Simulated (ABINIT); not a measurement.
# SiC (Moissanite 3C) (F-43m) in ABINIT: further runs

One crystal, SiC (Moissanite 3C), is run at these levels: PBE; tasks: single point, relaxation of cell and atoms.

All numbers are computed with ABINIT 10.8.3 (patched build); they aren't measurements. Logs are shortened: lines on timing, memory, paths and dates and some standing lists are left out, and cuts for length are marked. The log counts tension as positive stress, the text compression.

**The experiment to reproduce.**

From “Insight into the structural, elastic and electronic properties of a new orthorhombic 6O-SiC polytype”, 2020, pmc:7200658, for a bulk crystal of SiC: band gap 2.4 eV (indirect).

How close the calculation comes is told below.

### 1 The structure

Symmetry: F-43m, No. 216, cubic system. Conventional cell: a = 4.358 Å, b = 4.358 Å, c = 4.358 Å, α = 90.00°, β = 90.00°, γ = 90.00°. Around Si (site symmetry -43m) lie 4 C at 1.89 Å. Around C (site symmetry -43m) lie 4 Si at 1.89 Å.

### 2 Single point, PBE

Input file run.abi:

```
# Pseudopotentials
pp_dirpath "./"
pseudos "Si.upf, C.upf"

# Structure
acell 3*1.0
rprim
     0.0000000000     4.1177132256     4.1177132256
     4.1177132256     0.0000000000     4.1177132256
     4.1177132256     4.1177132256     0.0000000000
ntypat 2
znucl 14 6
natom 2
typat 1 2
xred
     0.0000000000     0.0000000000     0.0000000000
     0.7500000000     0.7500000000     0.7500000000

# Plane-wave basis
ecut 41.0

# k points
kptopt 1
ngkpt 8 8 8
nshiftk 1
shiftk 0.0 0.0 0.0

# Exchange and correlation
ixc 11

# Bands and occupations
nband 8
occopt 3
tsmear 0.00183747

# SCF cycle
nstep 100
tolvrs 1.0e-10

# Output
iomode 3
prtwf 0
prteig 0
prtebands 0
enunit 1
prtden 1
prtvha 1
prtvclmb 1
prtpot 1
prtelf 1
```

Potentials or basis: PseudoDojo NC SR PBE v0.4.1 standard.

Command:

```console
$ mpirun --bind-to none -np 4 abinit run.abi > log 2>&1
```

run.abo:

```text
.Version 10.8.3 of ABINIT
 Symmetries : space group F-4 3 m (#216); Bravais cF (face-center cubic)
================================================================================
 Values of the parameters that define the memory need of the present run
     intxc =       0    ionmov =       0      iscf =       7    lmnmax =       6
     lnmax =       6     mgfft =      36  mpssoang =       3    mqgrid =    3001
     natom =       2  nloc_mem =       1    nspden =       1   nspinor =       1
    nsppol =       1      nsym =      24    n1xccc =    2501    ntypat =       2
    occopt =       3   xclevel =       2
       mpw =        1768          nfft =       46656          nkpt =          29
================================================================================
================================================================================

--------------------------------------------------------------------------------
------------- Echo of variables that govern the present computation ------------
--------------------------------------------------------------------------------
 -outvars: echo values of preprocessed input variables --------
            acell      1.0000000000E+00  1.0000000000E+00  1.0000000000E+00 Bohr
              amu      2.80855000E+01  1.20110000E+01
             ecut      4.10000000E+01 Hartree
           enunit           1
              ixc          11
         kptrlatt        8    0    0      0    8    0      0    0    8
          kptrlen      4.65866071E+01
            natom           2
            nband           8
            ngfft          36      36      36
             nkpt          29
            nstep         100
             nsym          24
           ntypat           2
           occopt           3
        prtebands           0
           prteig           0
           prtelf           1
           prtpot           1
         prtvclmb           1
           prtvha           1
            prtwf           0
            rprim      0.0000000000E+00  4.1177132256E+00  4.1177132256E+00
                       4.1177132256E+00  0.0000000000E+00  4.1177132256E+00
                       4.1177132256E+00  4.1177132256E+00  0.0000000000E+00
          spgroup         216
           tolvrs      1.00000000E-10
           tsmear      1.83747000E-03 Hartree
            typat      1  2
           xangst      0.0000000000E+00  0.0000000000E+00  0.0000000000E+00
                       3.2684999978E+00  3.2684999978E+00  3.2684999978E+00
            xcart      0.0000000000E+00  0.0000000000E+00  0.0000000000E+00
                       6.1765698384E+00  6.1765698384E+00  6.1765698384E+00
             xred      0.0000000000E+00  0.0000000000E+00  0.0000000000E+00
                       7.5000000000E-01  7.5000000000E-01  7.5000000000E-01
            znucl       14.00000    6.00000

================================================================================

[... 103 lines left out ...]
- [ -1.27718285E-31,  -1.27718285E-31,   3.83154854E-31, ]
force_length_stats: {min:   4.23593629E-31, max:   4.23593629E-31, mean:   4.23593629E-31, }
...

 Integrated electronic density in atomic spheres:
 ------------------------------------------------
 Atom  Sphere_radius  Integrated_density
    1        2.00000          1.91474433
    2        2.00000          4.22229173
================================================================================

 ----iterations are completed or convergence reached----

 Mean square residual over all n,k,spin=   65.302E-09; max=  48.127E-07
 reduced coordinates (array xred) for    2 atoms
       0.000000000000      0.000000000000      0.000000000000
       0.750000000000      0.750000000000      0.750000000000
 rms dE/dt=  1.4875E-30; max dE/dt=  2.1036E-30; dE/dt below (all hartree)
    1       0.000000000000      0.000000000000      0.000000000000
    2      -0.000000000000     -0.000000000000      0.000000000000

 cartesian coordinates (angstrom) at end:
    1      0.00000000000000     0.00000000000000     0.00000000000000
    2      3.26849999781472     3.26849999781472     3.26849999781472

 cartesian forces (hartree/bohr) at end:
    1      0.00000000000000     0.00000000000000    -0.00000000000000
    2     -0.00000000000000    -0.00000000000000     0.00000000000000
 frms,max,avg= 2.4456190E-31 3.8315485E-31   0.000E+00  0.000E+00  0.000E+00 h/b

 cartesian forces (eV/Angstrom) at end:
    1      0.00000000000000     0.00000000000000    -0.00000000000000
    2     -0.00000000000000    -0.00000000000000     0.00000000000000
 frms,max,avg= 1.2575878E-29 1.9702615E-29   0.000E+00  0.000E+00  0.000E+00 e/A
 length scales=  1.000000000000  1.000000000000  1.000000000000 bohr
              =  0.529177210544  0.529177210544  0.529177210544 angstroms
 Fermi (or HOMO) energy (eV) =   7.52134   Average Vxc (eV)= -11.29141
 Eigenvalues (   eV  ) for nkpt=  29  k points:
 kpt#   1, nband=  8, wtk=  0.00195, kpt=  0.0000  0.0000  0.0000 (reduced coord)
  -8.57442    6.83445    6.83445    6.83445   13.05891   14.14618   14.14618   14.14618
 prteigrs : prtvol=0 or 1, do not print more k-points.

--- !EnergyTerms
iteration_state     : {dtset: 1, }
comment             : Components of total free energy in Hartree
kinetic             :  5.89122159787454E+00
hartree             :  1.16709981358867E+00
xc                  : -3.77904896737888E+00
Ewald energy        : -1.04656108845111E+01
psp_core            :  7.82414534077247E-01
local_psp           : -4.12600536814351E+00
non_local_psp       :  2.60012387454603E-01
internal            : -1.02699168870384E+01
'-kT*entropy'       : -8.83762734242429E-10
total_energy        : -1.02699168879222E+01
total_energy_eV     : -2.79458675151373E+02
band_energy         :  2.75564342077190E-01
...

 Cartesian components of stress tensor (hartree/bohr^3)
  sigma(1 1)= -1.10001246E-04  sigma(3 2)=  0.00000000E+00
  sigma(2 2)= -1.10001246E-04  sigma(3 1)=  0.00000000E+00
  sigma(3 3)= -1.10001246E-04  sigma(2 1)=  0.00000000E+00

-Cartesian components of stress tensor (GPa)         [Pressure=  3.2363E+00 GPa]
- sigma(1 1)= -3.23634840E+00  sigma(3 2)=  0.00000000E+00
- sigma(2 2)= -3.23634840E+00  sigma(3 1)=  0.00000000E+00
- sigma(3 3)= -3.23634840E+00  sigma(2 1)=  0.00000000E+00

== END DATASET(S) ==============================================================
================================================================================

 -outvars: echo values of variables after computation  --------
            acell      1.0000000000E+00  1.0000000000E+00  1.0000000000E+00 Bohr
           etotal     -1.0269916888E+01
            fcart      1.2771828472E-31  1.2771828472E-31 -3.8315485416E-31
                      -1.2771828472E-31 -1.2771828472E-31  3.8315485416E-31
            rprim      0.0000000000E+00  4.1177132256E+00  4.1177132256E+00
                       4.1177132256E+00  0.0000000000E+00  4.1177132256E+00
                       4.1177132256E+00  4.1177132256E+00  0.0000000000E+00
           strten     -1.1000124630E-04 -1.1000124630E-04 -1.1000124630E-04
                       0.0000000000E+00  0.0000000000E+00  0.0000000000E+00
           xangst      0.0000000000E+00  0.0000000000E+00  0.0000000000E+00
                       3.2684999978E+00  3.2684999978E+00  3.2684999978E+00
             xred      0.0000000000E+00  0.0000000000E+00  0.0000000000E+00
                       7.5000000000E-01  7.5000000000E-01  7.5000000000E-01
 Calculation completed.
```

Wall time 3.9 s (4 MPI ranks of Arm Neoverse V2, shared host); peak memory 0.24 GiB.

Results:

```
Free energy                                           : -279.4587 eV
Pressure                                              : 3.2 GPa
Band gap on the k mesh                                : 1.36 eV, indirect (least direct gap 4.55 eV)
Valence electrons inside the program's atomic spheres : Si 1.91; C 4.22
```

### 3 Relaxation of cell and atoms, PBE

Input file run.abi:

```
# Pseudopotentials
pp_dirpath "./"
pseudos "Si.upf, C.upf"

# Structure
acell 3*1.0
rprim
     0.0000000000     4.1177132256     4.1177132256
     4.1177132256     0.0000000000     4.1177132256
     4.1177132256     4.1177132256     0.0000000000
ntypat 2
znucl 14 6
natom 2
typat 1 2
chkprim 0
chksymtnons 0
tolsym 1.0e-6
xred
            0.0            0.0            0.0
            3/4            3/4            3/4

# Plane-wave basis
ecut 1115.666836 eV
ecutsm 0.5

# k points
kptopt 1
ngkpt 8 8 8
nshiftk 1
shiftk 0.0 0.0 0.0

# Exchange and correlation
ixc 11

# Bands and occupations
nband 8
occopt 3
tsmear 0.05 eV

# SCF cycle
nstep 80
tolvrs 1.0e-12

# Output
iomode 3
prteig 0
prtebands 0
prtwf 0
prtden 0

# Relaxation
ionmov 2
optcell 2
ntime 50
tolmxf 2.0e-5
dilatmx 1.08
```

Potentials or basis: PseudoDojo NC SR PBE v0.4.1 standard.

Command:

```console
$ mpirun --bind-to none -np 4 abinit run.abi > log 2>&1
```

Wall time 15 s (4 MPI ranks of Intel Xeon Platinum 8488C (Sapphire Rapids), shared host); peak memory 0.28 GiB.

Results (log left out):

| Property | Result |
| --- | --- |
| Free energy | -279.4618 eV |
| Relaxed volume | 10.50 Å³/atom |
| Relaxed cell | a = 3.097 Å, b = 3.097 Å, c = 3.097 Å, α = 60.00°, β = 60.00°, γ = 60.00° |
| Space group after relaxing (to 0.05 Å) | F-43m (No. 216) |
| Energy gained by relaxing | 1.6 meV/atom |
| Ionic steps | 4 |
| Pressure after relaxing | 0.0 GPa |
| Band gap on the k mesh | 1.38 eV, indirect (least direct gap 4.54 eV) |

The path:
```
step  energy change (eV)  largest force (eV/Å)  pressure (GPa)  volume (Å³)
   1              0.0000                0.0000            3.31        20.69
   2             -0.0029                0.0000            1.09        20.90
   3             -0.0032                0.0000            0.01        21.01
   4             -0.0032                0.0000            0.00        21.01
```

Final structure:
```
Si C
1.0
     0.00000    2.19004    2.19004
     2.19004    0.00000    2.19004
     2.19004    2.19004    0.00000
Si C
1 1
Direct
  0.00000 0.00000 0.00000
  0.75000 0.75000 0.75000
```

A k mesh can miss the band edges. PBE usually gives volumes a little too large and moduli too small.

### 4 Single point, PBE (cell relaxed)

Input file run.abi:

```
# Pseudopotentials
pp_dirpath "./"
pseudos "Si.upf, C.upf"

# Structure
acell 3*1.0
rprim
     0.0000000000     4.1385837199     4.1385837199
     4.1385837199     0.0000000000     4.1385837199
     4.1385837199     4.1385837199     0.0000000000
ntypat 2
znucl 14 6
natom 2
typat 1 2
xred
     0.0000000000     0.0000000000     0.0000000000
     0.7500000000     0.7500000000     0.7500000000
chkprim 0
chksymtnons 0
tolsym 1.0e-6

# Plane-wave basis
ecut 41.0

# k points
kptopt 1
ngkpt 8 8 8
nshiftk 1
shiftk 0.0 0.0 0.0

# Exchange and correlation
ixc 11

# Bands and occupations
nband 8
occopt 3
tsmear 0.00183747

# SCF cycle
nstep 100
tolvrs 1.0e-10

# Output
iomode 3
prtwf 0
prtden 0
prteig 0
prtebands 0
enunit 1
```

Potentials or basis: PseudoDojo NC SR PBE v0.4.1 standard.

Command:

```console
$ mpirun --bind-to none -np 4 abinit run.abi > log 2>&1
```

run.abo:

```text
.Version 10.8.3 of ABINIT
 Symmetries : space group F-4 3 m (#216); Bravais cF (face-center cubic)
================================================================================
 Values of the parameters that define the memory need of the present run
     intxc =       0    ionmov =       0      iscf =       7    lmnmax =       6
     lnmax =       6     mgfft =      36  mpssoang =       3    mqgrid =    3001
     natom =       2  nloc_mem =       1    nspden =       1   nspinor =       1
    nsppol =       1      nsym =      24    n1xccc =    2501    ntypat =       2
    occopt =       3   xclevel =       2
       mpw =        1812          nfft =       46656          nkpt =          29
================================================================================
================================================================================

--------------------------------------------------------------------------------
------------- Echo of variables that govern the present computation ------------
--------------------------------------------------------------------------------
 -outvars: echo values of preprocessed input variables --------
            acell      1.0000000000E+00  1.0000000000E+00  1.0000000000E+00 Bohr
              amu      2.80855000E+01  1.20110000E+01
          chkprim           0
      chksymtnons           0
             ecut      4.10000000E+01 Hartree
           enunit           1
              ixc          11
         kptrlatt        8    0    0      0    8    0      0    0    8
          kptrlen      4.68227298E+01
            natom           2
            nband           8
            ngfft          36      36      36
             nkpt          29
            nstep         100
             nsym          24
           ntypat           2
           occopt           3
           prtden           0
        prtebands           0
           prteig           0
            prtwf           0
            rprim      0.0000000000E+00  4.1385837199E+00  4.1385837199E+00
                       4.1385837199E+00  0.0000000000E+00  4.1385837199E+00
                       4.1385837199E+00  4.1385837199E+00  0.0000000000E+00
          spgroup         216
           tolsym      1.00000000E-06
           tolvrs      1.00000000E-10
           tsmear      1.83747000E-03 Hartree
            typat      1  2
[... 115 lines left out ...]
       0.750000000000      0.750000000000      0.750000000000
 rms dE/dt=  7.4375E-31; max dE/dt=  1.0518E-30; dE/dt below (all hartree)
    1      -0.000000000000     -0.000000000000      0.000000000000
    2       0.000000000000      0.000000000000      0.000000000000

 cartesian coordinates (angstrom) at end:
    1      0.00000000000000     0.00000000000000     0.00000000000000
    2      3.28506628274924     3.28506628274924     3.28506628274924

 cartesian forces (hartree/bohr) at end:
    1     -0.00000000000000    -0.00000000000000     0.00000000000000
    2      0.00000000000000     0.00000000000000    -0.00000000000000
 frms,max,avg= 1.2166430E-31 1.9061132E-31   0.000E+00  0.000E+00  0.000E+00 h/b

 cartesian forces (eV/Angstrom) at end:
    1     -0.00000000000000    -0.00000000000000     0.00000000000000
    2      0.00000000000000     0.00000000000000    -0.00000000000000
 frms,max,avg= 6.2562297E-30 9.8016282E-30   0.000E+00  0.000E+00  0.000E+00 e/A
 length scales=  1.000000000000  1.000000000000  1.000000000000 bohr
              =  0.529177210544  0.529177210544  0.529177210544 angstroms
 Fermi (or HOMO) energy (eV) =   7.37829   Average Vxc (eV)= -11.22648
 Eigenvalues (   eV  ) for nkpt=  29  k points:
 kpt#   1, nband=  8, wtk=  0.00195, kpt=  0.0000  0.0000  0.0000 (reduced coord)
  -8.60510    6.68482    6.68482    6.68482   12.73177   13.89240   13.89240   13.89240
 prteigrs : prtvol=0 or 1, do not print more k-points.

--- !EnergyTerms
iteration_state     : {dtset: 1, }
comment             : Components of total free energy in Hartree
kinetic             :  5.85553744582335E+00
hartree             :  1.17263111923786E+00
xc                  : -3.76769780435080E+00
Ewald energy        : -1.04128337783573E+01
psp_core            :  7.70637194250790E-01
local_psp           : -4.15073923085296E+00
non_local_psp       :  2.62429361520911E-01
internal            : -1.02700356927282E+01
'-kT*entropy'       : -7.77286516687213E-10
total_energy        : -1.02700356935054E+01
total_energy_eV     : -2.79461908015988E+02
band_energy         :  2.43191575875178E-01
...

 Cartesian components of stress tensor (hartree/bohr^3)
  sigma(1 1)=  2.31896978E-06  sigma(3 2)=  0.00000000E+00
  sigma(2 2)=  2.31896978E-06  sigma(3 1)=  0.00000000E+00
  sigma(3 3)=  2.31896978E-06  sigma(2 1)=  0.00000000E+00

-Cartesian components of stress tensor (GPa)         [Pressure= -6.8226E-02 GPa]
- sigma(1 1)=  6.82264464E-02  sigma(3 2)=  0.00000000E+00
- sigma(2 2)=  6.82264464E-02  sigma(3 1)=  0.00000000E+00
- sigma(3 3)=  6.82264464E-02  sigma(2 1)=  0.00000000E+00

== END DATASET(S) ==============================================================
================================================================================

 -outvars: echo values of variables after computation  --------
            acell      1.0000000000E+00  1.0000000000E+00  1.0000000000E+00 Bohr
           etotal     -1.0270035694E+01
            fcart     -6.3537106622E-32 -6.3537106622E-32  1.9061131986E-31
                       6.3537106622E-32  6.3537106622E-32 -1.9061131986E-31
            rprim      0.0000000000E+00  4.1385837199E+00  4.1385837199E+00
                       4.1385837199E+00  0.0000000000E+00  4.1385837199E+00
                       4.1385837199E+00  4.1385837199E+00  0.0000000000E+00
           strten      2.3189697800E-06  2.3189697800E-06  2.3189697800E-06
                       0.0000000000E+00  0.0000000000E+00  0.0000000000E+00
           xangst      0.0000000000E+00  0.0000000000E+00  0.0000000000E+00
                       3.2850662827E+00  3.2850662827E+00  3.2850662827E+00
             xred      0.0000000000E+00  0.0000000000E+00  0.0000000000E+00
                       7.5000000000E-01  7.5000000000E-01  7.5000000000E-01
 Calculation completed.
```

Wall time 4.6 s (4 MPI ranks of Intel Xeon Platinum 8488C (Sapphire Rapids), shared host); peak memory 0.28 GiB.

What came out:

```
Free energy                                           : -279.4619 eV
Pressure                                              : -0.1 GPa
Band gap on the k mesh                                : 1.38 eV, indirect (least direct gap 4.54 eV)
Valence electrons inside the program's atomic spheres : Si 1.92; C 4.22
```

### 5 Overview

| task | cell | cell freedom (optcell) | optimiser (ionmov) | cutoff smearing ecutsm (Ha) | force stop (Ha/bohr) | gap on the mesh (eV) | pressure (GPa) |
| --- | --- | --- | --- | --- | --- | --- | --- |
| single point | as given | - | - | - | - | 1.36 | 3.2 |
| relaxation of cell and atoms | relaxed | 2 | 2 | 0.5 | 2e-05 | 1.38 | 0.0 |
| single point | cell relaxed | - | - | - | - | 1.38 | -0.1 |

Alike in all rows: level PBE; potentials or basis PseudoDojo NC SR PBE v0.4.1 standard; no spin polarisation; k mesh 8 × 8 × 8; cutoff (eV) 1116; smearing fermi-dirac 0.05 eV.

Absolute energies hang on the potentials; compare differences alone.

### 6 How close it comes

Step 2. Against the measured gap of SiC, 2.4 eV (indirect; quoted in “Insight into the structural, elastic and electronic properties of a new orthorhombic 6O-SiC polytype”, 2020, pmc:7200658), the calculated 1.36 eV is off by -1.04 eV. The value is that of PBE on a finite k mesh, which can miss the band edges, without temperature or zero-point motion. Semilocal functionals fall short of measured gaps as a rule.
